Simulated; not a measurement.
# P2W under changes of volume

One of the cells (14.601 Å³/atom); the others are scaled copies at fixed shape and fractional positions:

```
W P
1.0
     4.25000   -1.58400    0.00000
     4.25000    1.58400    0.00000
    -3.66134    0.00000    6.50659
W P
2 4
Direct
  0.15820 0.15820 0.70650
  0.84180 0.84180 0.29350
  0.40120 0.40120 0.60320
  0.59880 0.59880 0.39680
  0.86200 0.86200 0.97590
  0.13800 0.13800 0.02410
```

- Program: an electronic-structure code
- Functional: PBE
- Potentials or basis: built-in PAW
- Cutoff: 420 eV (not typed: the program's choice for these potentials)
- k mesh: 9 × 9 × 4
- Occupations: fermi-dirac, width 0.05 eV
- Spin: no spin polarisation

```csv
volume (Å³/atom),energy over the lowest point (meV/atom),pressure (GPa),largest force (eV/Å)
13.725,59.95,18.6,0.495
14.017,31.32,13.0,0.361
14.309,?,?,?
14.601,2.28,3.4,0.165
14.893,0.00,-0.7,0.155
15.185,4.78,-4.4,0.213
15.477,15.90,-7.7,0.294
```

Task: What does the run at 14.309 Å³/atom give?

Result: Energy over the lowest point 12.42 meV/atom; pressure 7.9 GPa; largest force 0.245 eV/Å.

Worked out: A Birch-Murnaghan fit of order 3 (a polynomial in V^(-2/3)) to the other rows has its minimum at 14.84 Å³/atom with B0 = V·E''(V) = 201 GPa and B' = 4.4 at fixed shape and positions, which overstates the stiffness. It gives 12.43 meV/atom at 14.309 Å³/atom, against the run's 12.42, and -dE/dV = 7.9 GPa, against 7.9.

Energies are extrapolated to zero smearing.

Timing: 7 timed runs behind this (PBE single point; inputs of 6 atoms) took 4.5 to 6 s of wall time each (median 4.9 s), on 2 threads of AMD EPYC 7B13 (Zen 3). Launch command: `dft run input.yaml --threads 2 --pin off --max-ram 5120MiB --backend cpu --events-out ev --progress --plain --runs-dir out`. The hosts were shared, and the program was a development build.
